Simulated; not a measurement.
This input for CrB₂ was spoiled on purpose:

```yaml
crystal:
  lattice:
    - [2.9805509333, 0.0, 0.0]
    - [-2.9805509333, 5.1092823595, 0.0]
    - [0.0, 0.0, 3.081192671]
  atoms:
    - { symbol: Cr, position: [1.0, 0.0, 0.0], spin: 2.0 }
    - { symbol: B, position: [0.3337799267, 0.3337799267, 0.5] }
    - { symbol: B, position: [0.6662202611, 0.1662202611, 0.5] }
    - { symbol: Cr, position: [1.0, 0.5, 0.0], spin: -2.0 }
    - { symbol: B, position: [0.3337797389, 0.8337797389, 0.5] }
    - { symbol: B, position: [0.6662200733, 0.6662200733, 0.5] }
basis:
  ecutwfc: 500
  ecutrho_ratio: 4
kpoints:
  mp_grid: { grid: [14, 7, 12] }
hamiltonian:
  xc: r2scan
scf:
  occupations: { method: gaussian, width: 0.05 }
  max_iter: 50
output:
  forces: true
  stress: true
magnetization:
  spin_polarized: many
```

Launched as:
```sh
dft run input.yaml --threads 4 --pin off --max-ram 7168MiB --backend cpu --events-out ev --progress --plain --runs-dir out
```

What is wrong with it?

A value of the wrong type. Against the sound input: magnetization.spin_polarized: true → "many" (the cap on iterations is only a precaution).

What the program printed:

```
Error: YAML parse error: error: line 27 column 19: invalid boolean (strict mode expects true/false)
  --> <input>:27:19
   |
```

The input was refused before any iteration. Cost: 0.02 s on 4 threads of Arm Neoverse V1, with other jobs on the host, peak memory 0.022 GiB. The run before the change (r²SCAN, 500 eV, 14×7×12 mesh) gave:

```tsv
run	P (GPa)	gap on the mesh (eV)	cell moment (μB)	largest force component (eV/Å)
sound	0.0	metal	0.00	0.000
```

The chain of runs began from a cell as deposited in COD, expanded in volume.

Of that run: The run wasn't fully tested for a lower electronic state.
